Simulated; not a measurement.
**TiRh: the effect of functional**

TiRh:

```
Rh Ti
1.0
     3.00779    0.00000    0.00000
     0.00000    3.00779    0.00000
     0.00000    0.00000    3.37219
Rh Ti
1 1
Direct
  0.00000 0.00000 0.00000
  0.50000 0.50000 0.50000
```

The cell isn't the ideal one: volume scaled by 1.02.

Alike in all runs:

```yaml
Program: an electronic-structure code
Task: single point
Potentials_or_basis: all-electron LAPW, scalar-relativistic
Basis_error_allowed: 0.001 eV/atom
k_mesh: 9 × 9 × 8
Occupations: fermi-dirac, width 0.05 eV
Spin: no spin polarisation
```

```tsv
functional	cutoff	pressure (GPa)
LDA	259 eV (chosen from the basis error)	-15.1
PBEsol	260 eV (chosen from the basis error)	?
r2SCAN	260 eV (chosen from the basis error)	-6.7
```

Question: What does the run with functional PBEsol give?

Answer: Pressure -10.1 GPa.

Time and hardware: 3 timed runs behind this (inputs of 2 atoms) needed 17 to 27 s of wall time each, on one thread of Intel Xeon at 2.7 GHz. The hosts were shared with other jobs. The program was a development build.
